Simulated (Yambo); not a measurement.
# BeSe (F-43m) in Yambo: a series of runs

The runs below take BeSe through G0W0 quasiparticle levels, optical spectrum, optical spectrum by the Bethe-Salpeter equation, with PBEsol.

All numbers are computed with Yambo 5.3.0; they aren't measurements. Logs are shortened: lines on timing, memory, paths and dates and some standing lists are left out, and cuts for length are marked.

## (1) The undisturbed crystal

It takes space group F-43m (No. 216, cubic). The conventional cell has a = 5.070 Å, b = 5.070 Å, c = 5.070 Å, α = 90.00°, β = 90.00°, γ = 90.00°. Se (site symmetry -43m) is surrounded by 4 Be at 2.20 Å. Be (site symmetry -43m) is surrounded by 4 Se at 2.20 Å.

## (2) G0W0 quasiparticle levels, PBEsol (cell stretched)

g0w00.in reads:

```
gw0
dyson
el_el_corr
rim_cut
HF_and_locXC
ppa
em1d
RandQpts= 1000000
RandGvec= 50 RL
EXXRLvcs= 88 Ry
VXCRLvcs= 88 Ry
Chimod= "HARTREE"
% BndsRnXp
 1 | 160 |
%
NGsBlkXp= 6 Ry
% LongDrXp
 1 | 1 | 1 |
%
PPAPntXp= 27.21138 eV
% GbndRnge
 1 | 160 |
%
GTermKind= "BG"
DysSolver= "n"
ExtendOut
% QPkrange
 1 | 1 | 9 | 12 |
 7 | 7 | 9 | 12 |
%
```

scf.in reads:

```
&CONTROL
  calculation = 'scf'
  prefix = 'pwscf'
  outdir = './tmp'
  pseudo_dir = './pseudo'
/
&SYSTEM
  ibrav = 0
  nat = 2
  ntyp = 2
  ecutwfc = 88
  nbnd = 16
  occupations = 'smearing'
  smearing = 'fd'
  degauss = 0.00367493
  force_symmorphic = .true.
/
&ELECTRONS
  conv_thr = 4d-10
  electron_maxstep = 120
  mixing_beta = 0.5
/
ATOMIC_SPECIES
Se    78.9710 Se.upf
Be     9.0122 Be.upf
CELL_PARAMETERS angstrom
   0.0000000000    2.6008734149    2.6008734149
   2.6008734149    0.0000000000    2.6008734149
   2.6008734149    2.6008734149    0.0000000000
ATOMIC_POSITIONS crystal
Se     0.7500000000    0.7500000000    0.7500000000
Be     0.0000000000    0.0000000000    0.0000000000
K_POINTS automatic
10 10 10 0 0 0
```

nscf.in reads:

```
&CONTROL
  calculation = 'nscf'
  prefix = 'pwscf'
  outdir = './tmp'
  pseudo_dir = './pseudo'
/
&SYSTEM
  ibrav = 0
  nat = 2
  ntyp = 2
  ecutwfc = 88
  nbnd = 160
  occupations = 'fixed'
  force_symmorphic = .true.
/
&ELECTRONS
  conv_thr = 1d-08
  diago_full_acc = .true.
  diago_thr_init = 1d-06
/
ATOMIC_SPECIES
Se    78.9710 Se.upf
Be     9.0122 Be.upf
CELL_PARAMETERS angstrom
   0.0000000000    2.6008734149    2.6008734149
   2.6008734149    0.0000000000    2.6008734149
   2.6008734149    2.6008734149    0.0000000000
ATOMIC_POSITIONS crystal
Se     0.7500000000    0.7500000000    0.7500000000
Be     0.0000000000    0.0000000000    0.0000000000
K_POINTS automatic
4 4 4 0 0 0
```

Potentials or basis: PseudoDojo 0.4.1 SR PBEsol standard.

On the command line:

```
$ OMP_NUM_THREADS=1 pw.x -in scf.in > scf.out
$ OMP_NUM_THREADS=1 pw.x -in nscf.in > nscf.out
$ cd tmp/pwscf.save; p2y; mv SAVE ../..; cd ../..
$ OMP_NUM_THREADS=1 yambo
$ OMP_NUM_THREADS=1 yambo -F g0w00.in -J g0w00 -C g0w00_out
```

Yambo's report:

```text
[... sections 02.01 to 02.04 as in the set-up run ...]

  [02.05] Energies & Occupations
  ==============================

  [X] === General ===
  [X] Electronic Temperature                        :  0.000000  0.000000 [eV K]
  [X] Bosonic    Temperature                        :  0.000000  0.000000 [eV K]
  [X] Finite Temperature mode                       : no
  [X] El. density                                   :  0.56838E+24 [cm-3]
  [X] Fermi Level                                   :  6.993693 [eV]

  [X] === Gaps and Widths ===
  [X] Conduction Band Min                           :  2.559638 [eV]
  [X] Valence Band Max                              :  0.000000 [eV]
  [X] Filled Bands                                  :  10
  [X] Empty Bands                                   :   11  160
  [X] Direct Gap                                    :  3.984357 [eV]
  [X] Direct Gap localized at k                     :  1
  [X] Indirect Gap                                  :  2.559638 [eV]
  [X] Indirect Gap between kpts                     :   1   7
  [X] Last valence band width                       :  3.172581 [eV]
  [X] 1st conduction band width                     :  3.428740 [eV]

 [03] Transferred momenta grid and indexing
 ==========================================

 IBZ Q-points                                      :   8
 BZ  Q-points                                      :   64

 K/Q-points units:
 rlu = crystal or reduced units; cc = cartesian coordinates; iku = interal k-units

 Q [1]          [rlu]:  0.000000  0.000000  0.000000
 Q [2]          [rlu]: -0.11426E-16 -0.11426E-16  0.25000
 Q [3]          [rlu]:  0.22853E-16  0.22853E-16 -0.50000
 Q [4]          [rlu]: -0.26524E-17  0.25000      0.25000
 Q [5]          [rlu]:  0.15653E-16  0.25000      0.50000
 Q [6]          [rlu]:  0.22853E-16  0.25000     -0.25000
 Q [7]          [rlu]:  0.53047E-17 -0.50000     -0.50000
 Q [8]          [rlu]:  0.250000 -0.500000 -0.250000

 [04] Coloumb potential Random Integration (RIM)
 ===============================================

  [04.01] RIM initialization
  ==========================

  * Diagonal components only detected *

  8 x (sBL volume)        :  0.130577 [a.u.]
  sBZ random points       :  1000000
  Points outside the sBZ  :   7968281
  RL volume               :  1.044613 [a.u.]
  Integrated volume       :  1.048771 [a.u.]

  [04.02] RIM integrals
  =====================

  Gamma point sphere radius             :  0.092025 [a.u.]
  Points outside the sphere             :   800476
[... 135 lines left out ...]
 ==================================

 [WARNING] Response block size in GW reduced to 65      RL (3268    mHa)

  [08.01] G0W0 (W PPA)
  ====================

  [  GW  ] Bands range     :    1  160
  [GW/PPA] G damping       :  0.100000 [eV]

  QP @ state[ 1 ] K range:  1  1
  QP @ state[ 1 ] b range:   9  12
  QP @ state[ 2 ] K range:   7   7
  QP @ state[ 2 ] b range:   9  12
[... 19 lines left out ...]
   :: Time ordering fails/rest    :  0.501232
   :: Mean rel dev of PP cond     :  0.519564
   Current Q-pt index             :   6
   :: PP condition fails/total    :  0.503669
   :: Time ordering fails/rest    :  0.500238
   :: Mean rel dev of PP cond     :  0.503453
   Current Q-pt index             :   7
   :: PP condition fails/total    :  0.488994
   :: Time ordering fails/rest    :  0.499768
   :: Mean rel dev of PP cond     :  0.488819
   Current Q-pt index             :   8
   :: PP condition fails/total    :  0.538698
   :: Time ordering fails/rest    :  0.496665
   :: Mean rel dev of PP cond     :  0.538587

  [08.02] QP properties and I/O
  =============================

  Legend (energies in eV)
  - B  : Band       - Eo  : bare energy
  - E  : QP energy  - Z   : Renormalization factor
  - So : Sc(Eo)     - S   : Sc(E)
  - dSp: Sc derivative precision

  - lXC: Local XC (Perdew, Burke & Ernzerhof SOL(X)+Perdew, Burke & Ernzerhof SOL(C))
  -nlXC: non-Local XC (Hartree-Fock)

  QP [eV] @ K [1] (iku):  0.000000  0.000000  0.000000
   B=9 Eo= -0.00 E= -1.59 E-Eo= -1.59 Re(Z)=0.81 Im(Z)=-0.122324E-2 nlXC= -17.7790 lXC= -14.1216 So=  1.69748
   B=10 Eo=  0.00 E= -1.57 E-Eo= -1.57 Re(Z)=0.81 Im(Z)=-0.122327E-2 nlXC= -17.7790 lXC= -14.1216 So=  1.71124
   B=11 Eo=  3.98 E=  4.26 E-Eo=  0.28 Re(Z)=0.82 Im(Z)=-0.122586E-2 nlXC= -7.71622 lXC= -12.2164 So= -4.15969
   B=12 Eo=  5.01 E=  5.39 E-Eo=  0.38 Re(Z)=0.81 Im(Z)=-0.124932E-2 nlXC= -5.59008 lXC= -10.4023 So= -4.34346

  QP [eV] @ K [7] (iku): -0.500000  0.000000  0.000000
   B=9 Eo= -2.55 E= -4.14 E-Eo= -1.59 Re(Z)=0.80 Im(Z)=-0.145088E-2 nlXC= -16.7757 lXC= -12.5571 So=  2.21869
   B=10 Eo= -2.55 E= -4.15 E-Eo= -1.59 Re(Z)=0.80 Im(Z)=-0.146880E-2 nlXC= -16.7756 lXC= -12.5571 So=  2.21431
   B=11 Eo=  2.56 E=  2.88 E-Eo=  0.32 Re(Z)=0.83 Im(Z)=-0.117744E-2 nlXC= -5.10429 lXC= -9.30729 So= -3.81851
   B=12 Eo=  4.16 E=  4.53 E-Eo=  0.36 Re(Z)=0.82 Im(Z)=-0.120597E-2 nlXC= -5.51295 lXC= -9.97261 So= -4.01618

  [WR./g0w00//ndb.QP]-------------------------------------------------------------
   Lattice constants                                :  4.914938  4.914938  4.914938
   Coulomb cutoff potential                         : none
   Electronic Temperature                           :  0.000000 [K]
   Bosonic    Temperature                           :  0.000000 [K]
   Green`s function   energies                      : Perdew, Burke & Ernzerhof SOL(X)+Perdew, Burke & Ernzerhof SOL(C)
   wavefunctions                                    : Perdew, Burke & Ernzerhof SOL(X)+Perdew, Burke & Ernzerhof SOL(C)
   PPA    diel. fun.  energies                      : Perdew, Burke & Ernzerhof SOL(X)+Perdew, Burke & Ernzerhof SOL(C)
   wavefunctions                                    : Perdew, Burke & Ernzerhof SOL(X)+Perdew, Burke & Ernzerhof SOL(C)
   QP tot states                                    :   8
   GW solver                                        : Newton
   GW approximation                                 : PPA
   PPA imaginary Energy                             :  27.21138 ev
   RIM G`s                                          :   51
   RIM random pts                                   :  1000000
   dS/dw steps                                      :  2
   dS/dw step                                       :  0.100000 ev
   X G`s                                            :   65 used
   X G`s                                            :   65 disk
   X bands                                          :    1  160
   X poles                                          :  100.0000 o/o
   X e/h E range                                    : -1.000000 -1.000000 ev
   X Hxc Kernel                                     : HARTREE
   X BZ energy Double Grid                          : no
   X Optical Averaged directions                    : none
   Sc/G bands                                       :    1  160
   Sc/G damping                                     :  0.100000 ev
   Sc bands terminator                              : yes
   Sc terminator kind                               : BG
   Sc Terminator pole                               :  40.81708
   Sx RL components                                 :   3383

   QP @ state[ 1 ] K range                          :  1  1
   QP @ state[ 1 ] b range                          :   9  12
   QP @ state[ 2 ] K range                          :   7   7
   QP @ state[ 2 ] b range                          :   9  12
   GF energies kind                                 : Perdew, Burke & Ernzerhof SOL(X)+Perdew, Burke & Ernzerhof SOL(C)
   GF WF`s kind                                     : Perdew, Burke & Ernzerhof SOL(X)+Perdew, Burke & Ernzerhof SOL(C)
   Xs energies kind                                 : Perdew, Burke & Ernzerhof SOL(X)+Perdew, Burke & Ernzerhof SOL(C)
   Xs WF`s kind                                     : Perdew, Burke & Ernzerhof SOL(X)+Perdew, Burke & Ernzerhof SOL(C)
```

o-g0w00.qp:

```text
# GW solver                                       : Newton
# GW approximation                                : PPA
# PPA imaginary Energy                            :   27.2113800    [ev]
[... 39 lines left out ...]
         7                 11                 2.559638           2.877145           0.317507          -9.307294          -5.104286          -3.818512          -3.885501          -5.739257           0.825821          -0.001177          -12.82896           51.30673
         7                 12                 4.162216           4.525900           0.363684          -9.972610          -5.512952          -4.016178          -4.095975          -5.968692           0.820110          -0.001206          -13.57084           48.50192
#
```

Wall time 4.4 min (1 thread of Arm Neoverse V2, shared host); peak memory 0.53 GiB.

What came out:

```
Band gap on the k mesh, mean-field level          : 2.56 eV, indirect (least direct gap 3.98 eV)
Quasiparticle gap                                 : 4.45 eV
Least direct quasiparticle gap                    : 5.84 eV
Quasiparticle gap at Γ                            : 5.84 eV
Band gap of the same states before the correction : 2.56 eV
```

Quasiparticle terms (eV):
| k point | band | Kohn-Sham level | Vxc | Σx | Σc | Z | result |
| --- | --- | --- | --- | --- | --- | --- | --- |
| (0.000, 0.000, 0.000) | 9 | 0.00 | -14.12 | -17.78 | 1.70 | 0.81 | -1.59 |
| (0.000, 0.000, 0.000) | 10 | 0.00 | -14.12 | -17.78 | 1.71 | 0.81 | -1.57 |
| (0.000, 0.000, 0.000) | 11 | 3.98 | -12.22 | -7.72 | -4.16 | 0.82 | 4.26 |
| (0.000, 0.000, 0.000) | 12 | 5.01 | -10.40 | -5.59 | -4.34 | 0.81 | 5.39 |
| (0.000, -0.500, -0.500) | 9 | -2.55 | -12.56 | -16.78 | 2.22 | 0.80 | -4.14 |
| (0.000, -0.500, -0.500) | 10 | -2.55 | -12.56 | -16.78 | 2.21 | 0.80 | -4.15 |
| (0.000, -0.500, -0.500) | 11 | 2.56 | -9.31 | -5.10 | -3.82 | 0.83 | 2.88 |
| (0.000, -0.500, -0.500) | 12 | 4.16 | -9.97 | -5.51 | -4.02 | 0.82 | 4.53 |

Caveat: the k mesh is coarse (spacing up to 0.52 Å⁻¹), so the values aren't converged; the potentials hold a filled d shell without the s and p states of that shell, which can shift GW gaps by tenths of an eV, either way; this version prints the column dSc/dw multiplied by 27.2; the terminator is approximate in this version, by hundredths of an eV. A k mesh can miss the band edges.

## (3) Optical spectrum, PBEsol (cell stretched)

optics1.in reads:

```
optics
chi
Chimod= "HARTREE"
% BndsRnXd
 1 | 35 |
%
NGsBlkXd= 3 Ry
% LongDrXd
 1 | 0 | 0 |
%
% QpntsRXd
 1 | 1 |
%
% EnRngeXd
 0 | 20 | eV
%
% DmRngeXd
 0.1 | 0.1 | eV
%
ETStpsXd= 200
```

scf.in is that of step 2.

nscf.in is that of step 2.

Potentials or basis: PseudoDojo 0.4.1 SR PBEsol standard.

On the command line:

```
$ OMP_NUM_THREADS=1 pw.x -in scf.in > scf.out
$ OMP_NUM_THREADS=1 pw.x -in nscf.in > nscf.out
$ cd tmp/pwscf.save; p2y; mv SAVE ../..; cd ../..
$ OMP_NUM_THREADS=1 yambo
$ OMP_NUM_THREADS=1 yambo -F optics1.in -J optics1 -C optics1_out
```

Yambo's report:

```text
[... sections 02.01 to 02.04 as in the set-up run ...]

  [02.05] Energies & Occupations
  ==============================

  [X] === General ===
  [X] Electronic Temperature                        :  0.000000  0.000000 [eV K]
  [X] Bosonic    Temperature                        :  0.000000  0.000000 [eV K]
  [X] Finite Temperature mode                       : no
  [X] El. density                                   :  0.56838E+24 [cm-3]
  [X] Fermi Level                                   :  6.993693 [eV]

  [X] === Gaps and Widths ===
  [X] Conduction Band Min                           :  2.559638 [eV]
  [X] Valence Band Max                              :  0.000000 [eV]
  [X] Filled Bands                                  :  10
  [X] Empty Bands                                   :   11  160
  [X] Direct Gap                                    :  3.984357 [eV]
  [X] Direct Gap localized at k                     :  1
  [X] Indirect Gap                                  :  2.559638 [eV]
  [X] Indirect Gap between kpts                     :   1   7
  [X] Last valence band width                       :  3.172581 [eV]
  [X] 1st conduction band width                     :  3.428740 [eV]

 [03] Transferred momenta grid and indexing
 ==========================================

 IBZ Q-points                                      :   8
 BZ  Q-points                                      :   64

 K/Q-points units:
 rlu = crystal or reduced units; cc = cartesian coordinates; iku = interal k-units

 Q [1]          [rlu]:  0.000000  0.000000  0.000000
 Q [2]          [rlu]: -0.11426E-16 -0.11426E-16  0.25000
 Q [3]          [rlu]:  0.22853E-16  0.22853E-16 -0.50000
 Q [4]          [rlu]: -0.26524E-17  0.25000      0.25000
 Q [5]          [rlu]:  0.15653E-16  0.25000      0.50000
 Q [6]          [rlu]:  0.22853E-16  0.25000     -0.25000
 Q [7]          [rlu]:  0.53047E-17 -0.50000     -0.50000
 Q [8]          [rlu]:  0.250000 -0.500000 -0.250000

 [WARNING] [Xd] User bands 1-35 break level degeneracy

 [04] Dipoles
 ============

  [04.01] Setup: observables and procedures
  =========================================

  [WF-Oscillators/G space/Transverse up loader] Normalization (few states)  min/max  :  0.44703E-17   1.0000

  [WR./optics1//ndb.dipoles]------------------------------------------------------
   Brillouin Zone Q/K grids (IBZ/BZ)                :    8   64    8   64
   RL vectors                                       :   4111 [WF]
   Fragmentation                                    : yes
   Electronic Temperature                           :  0.000000 [K]
   Bosonic    Temperature                           :  0.000000 [K]
   DIP band range                                   :    1   35
   DIP band range limits                            :  10  11
   DIP e/h energy range                             : -1.000000 -1.000000 [eV]
   RL vectors in the sum                            :   4111
   [r,Vnl] included                                 : yes
   Bands ordered                                    : yes
   Direct v evaluation                              : no
   Approach used                                    : G-space v
   Dipoles computed                                 : R V P [G-space]
   Wavefunctions                                    : Perdew, Burke & Ernzerhof SOL(X)+Perdew, Burke & Ernzerhof SOL(C)

  [WARNING] [r,Vnl^pseudo] included in position and velocity dipoles.

  [WARNING] In case H contains other non local terms, these are neglected

 [05] Optics
 ===========

 [X-CG] R(p) Tot o/o(of R):   1190  16000    100
```

o-optics1.eps_q1_inv_rpa_dyson:

```text
# Absorption @ Q(1):   1.00000000      0.00000000      0.00000000    [q->0 direction]
#
# [ X ] Hartree size                              :  27
# [GEN] GF Energies                               : Perdew, Burke & Ernzerhof SOL(X)+Perdew, Burke & Ernzerhof SOL(C)
# [GEN] Green`s Function                          : T-ordered
#
# [GEN] Gauge                                     : Length
# [GEN] [r,Vnl] included                          : yes
#
#    E[1] [eV]          Im(eps)            Re(eps)            Im(eps_o)          Re(eps_o)
#
        0.000000           0.098101           7.137926           0.117685           7.975398
        0.100503           0.098200           7.139733           0.117803           7.977510
        0.201005           0.098497           7.145163           0.118155           7.983855
        0.301508           0.098996           7.154239           0.118745           7.994460
        0.402010           0.099700           7.166998           0.119577           8.009371
        0.502513           0.100615           7.183497           0.120658           8.028651
[... 192 lines left out ...]
        19.89950           0.522569           0.027191           0.268574          -0.087225
        20.00000           0.468754           0.092012           0.323218          -0.067298
#
```

It took 81 s on 1 thread of Arm Neoverse V2, shared host; peak memory 0.3 GiB.

What came out:

| Property | Result |
| --- | --- |
| Band gap on the k mesh, mean-field level | 2.56 eV, indirect (least direct gap 3.98 eV) |
| Electronic dielectric constant along the field | 7.14 |
| Electronic dielectric constant along the field, independent particles | 7.98 |

Dielectric function (along the field direction of the input):
```
energy (eV)  real part  imaginary part
       0.30       7.15            0.10
       0.90       7.29            0.11
       1.61       7.65            0.13
       2.31       8.32            0.18
       3.02       9.60            0.30
       3.62      12.12            0.81
       4.32      13.44            1.78
       5.03      10.85           21.82
       5.73      14.62            8.21
       6.33      -6.00           10.02
       7.04      -8.73           13.69
       7.74      -6.02            1.45
       8.44      -3.03            0.86
       9.05      -1.71            0.98
       9.75       0.78            1.73
      10.45      -0.78            3.84
      11.16       0.22            2.47
      11.76       0.99            4.68
      12.46      -1.86            2.54
      13.17      -1.75            0.40
      13.87      -0.94            0.20
      14.47      -0.26            0.54
      15.18      -0.17            0.82
      15.88      -0.25            0.20
      16.58      -0.62            0.40
      17.19      -0.08            0.73
      17.89      -0.17            0.23
      18.59       0.21            0.13
      19.30       0.58            0.63
      20.00       0.09            0.47
```

Caveat: the k mesh is coarse (spacing up to 0.52 Å⁻¹), so the values aren't converged; spectra need much finer meshes, so this one isn't converged; these spectra lack excitons. A k mesh can miss the band edges.

(Part 1 of 2 ends here.)
